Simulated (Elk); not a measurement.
Nb in Elk: convergence with rgkmax

The system is Nb.

```xyz
1
Lattice="0.0000 2.1150 2.1150 2.1150 0.0000 2.1150 2.1150 2.1150 0.0000" Properties=species:S:1:pos:R:3 pbc="T T T"
Nb    0.0000    0.0000    0.0000
```

This isn't the form of Nb at room conditions, which is bcc.

```yaml
Program: Elk 11.2.3 (patched build)
Task: convergence study
Functional: PBE
Potentials_or_basis: APW+lo
rgkmax: 4
k_mesh: 11 × 11 × 11
Occupations: fermi-dirac, width 0.05 eV
Spin: no spin polarisation
```

These are the settings of the first run; the series varies rgkmax, with any setting tied to it.

Hardware: 4 threads of Intel(R) Xeon(R) Platinum 8259CL CPU @ 2.50GHz (Skylake/Cascade Lake), on a shared host.

Question: The values tried are 4, 5, 6, 7, 8, 9, 10, 11, loosest first. From which on does the energy stay within 1 meV/atom of the tightest run that finished?

Answer: From 10 on.

```csv
rgkmax,"energy less the tightest run, at zero smearing (meV/atom)",SCF cycles,CPU time (s),peak memory (GiB)
4,5470.20,17,14,0.09
5,2018.54,17,14,0.09
6,655.97,17,15,0.09
7,129.99,15,14,0.09
8,23.87,16,15,0.09
9,2.77,17,18,0.09
10,-0.26,17,20,0.09
11,0.00,17,24,0.09
```

The tightest run that finished is the yardstick and may itself not be fully converged.
